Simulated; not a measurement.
## CrPb2O5: gradients before and after relaxing the atoms

Start: a structure deposited in the COD, atoms as given.

Space group C2/m (No. 12); a = 14.0010, b = 5.6750, c = 7.1370 Å, β = 115.22°.

| site | Wyckoff | site symmetry | x | y | z |
| --- | --- | --- | --- | --- | --- |
| Cr | 4i | m | 0.1693 | 0.0000 | 0.1593 |
| Pb3 | 4i | m | 0.4794 | 0.0000 | 0.2328 |
| Pb5 | 4i | m | 0.8569 | 0.0000 | 0.3870 |
| O7 | 4i | m | 0.0930 | 0.0000 | 0.8984 |
| O9 | 4i | m | 0.2989 | 0.0000 | 0.2005 |
| O11 | 8j | 1 | 0.6448 | 0.7345 | 0.2662 |
| O15 | 4h | 2 | 0.5000 | 0.2413 | 0.5000 |

One atom of each set is listed; the run and its k-mesh use a cell of 16 atoms with edges of 7.55, 7.55, 7.14 Å.

Computed with an electronic-structure code: DFT, PBE, plane waves and PAW, scalar-relativistic, 420 eV cutoff, Γ-centred 4×4×3 k-points, Fermi–Dirac smearing 0.02 eV.

The largest force at the start is 1.9 eV/Å. Relaxing the ions at fixed cell moves them by 0.083 Å at most (atom 8, O) and 0.050 Å rms. End positions:

Cr (0.1701, 0.0000, 0.1612)
Pb3 (0.4814, 0.0000, 0.2314)
Pb5 (0.8555, 0.0000, 0.3854)
O7 (0.0919, 0.0000, 0.9089)
O9 (0.2949, 0.0000, 0.1965)
O11 (0.6488, 0.7356, 0.2744)
O15 (0.5000, 0.2474, 0.5000)

```
site  moved (Å)                      first shell before                            first shell after  V_zz before (10²¹ V/m²)  η before
  Cr      0.014                      4 O at 1.64–1.71 Å                           4 O at 1.65–1.66 Å                     1.51      0.33
 Pb3      0.033  5 O at 2.26–2.69 Å; also 2 O at 3.02 Å       5 O at 2.30–2.69 Å; also 2 O at 3.04 Å                    -47.6      0.67
 Pb5      0.018  3 O at 2.33–2.42 Å; also 2 O at 2.82 Å  3 O at 2.33–2.50 Å; also 6 O at 2.80–3.10 Å                    -36.0      0.62
  O7      0.083                          1 Cr at 1.71 Å                               1 Cr at 1.66 Å                     3.79      0.21
  O9      0.051                          1 Cr at 1.71 Å                               1 Cr at 1.66 Å                     4.71      0.02
 O11      0.062                          1 Cr at 1.64 Å                               1 Cr at 1.65 Å                     2.30      0.28
 O15      0.035                     4 Pb at 2.26–2.33 Å                          4 Pb at 2.30–2.33 Å                     0.92      0.36
```

Problem. How do the gradients change?

Solution. 

| site | V_zz after | η after | change of V_zz |
| --- | --- | --- | --- |
| Cr | -1.13 | 0.17 | – |
| Pb3 | -45.2 | 0.75 | +2.39 |
| Pb5 | -39.0 | 0.72 | -3.04 |
| O7 | 2.72 | 0.08 | -1.07 |
| O9 | 3.77 | 0.23 | -0.94 |
| O11 | 2.63 | 0.33 | +0.33 |
| O15 | 0.97 | 0.84 | +0.05 |

The largest change of V_zz along a kept axis is on Pb5, from -36.0 to -39.0. In per cent, |V_zz| changes by -5 to +8 on Pb, -28 to +14 on O (all sites that start above 0.5, bar those whose gradient vanishes or changes sign or whose main axis turns by over 40°). Where |V_zz| stays above 0.1 and the axes keep their order, η moves most on O15, from 0.36 to 0.84. On O7 V_xx and V_yy change places (or their axes turn by over 50°), so the two values of η hide a larger change. On Cr the largest principal value lies along another axis in the second run, so the two V_zz can't be compared directly.

Spin–orbit coupling is left out, which by the program's warning shifts gradients at and beside heavy atoms such as Pb by some per cent, and by up to a factor of two.

Timing: of two timed runs behind this (inputs of 16 atoms), the shorter took 44 s of wall time and the longer 3.6 min, on one thread of Arm Neoverse V1. Launch command: `dft run input.yaml --threads 1 --pin off --max-ram 3072MiB --backend cpu --events-out ev --progress --plain --runs-dir out`. The hosts were shared, and the program was a development build.
